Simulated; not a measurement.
Space group Pm-3m (No. 221). a = 5.507 Å, b = 5.507 Å, c = 5.507 Å, α = 90.00°, β = 90.00°, γ = 90.00°
| atom | site | symmetry | x | y | z |
| --- | --- | --- | --- | --- | --- |
| Rb | 3c | 4/mm.m | 0.5000 | 0.5000 | 0.0000 |
| Au | 1a | m-3m | 0.0000 | 0.0000 | 0.0000 |
| O | 1b | m-3m | 0.5000 | 0.5000 | 0.5000 |

Equation of state of this Rb3AuO structure (not necessarily the ground state), with shape and atoms relaxed at each volume where symmetry leaves them free. Level of theory: DFT r2SCAN, scalar-relativistic, plane waves, PAW.

Plane waves to 500 eV, a k mesh through Γ of 8×8×8 on the computed 5-atom cell and Gaussian smearing (0.01 eV); no spin polarisation.

```
V (Å³/atom) E − E(largest V) (meV/atom) P (GPa) gap on mesh (eV)
     31.391                         2.19     1.35              0.20
     32.393                        -3.93     0.63              0.25
     33.394                        -5.93     0.03              0.29
     34.396                        -4.44    -0.49              0.34
     35.398                         0.00    -0.92              0.37
```

Q: Fit a third-order Birch–Murnaghan equation to E(V).

A: V0 = 33.44 Å³/atom, B0 = 18 GPa, B0' = 4.6.

Spin-orbit coupling is left out, which matters for the bands of heavy elements.

Cost: 5 runs of about 3.2 core-minutes in all, on Arm Neoverse V2 (shared hosts).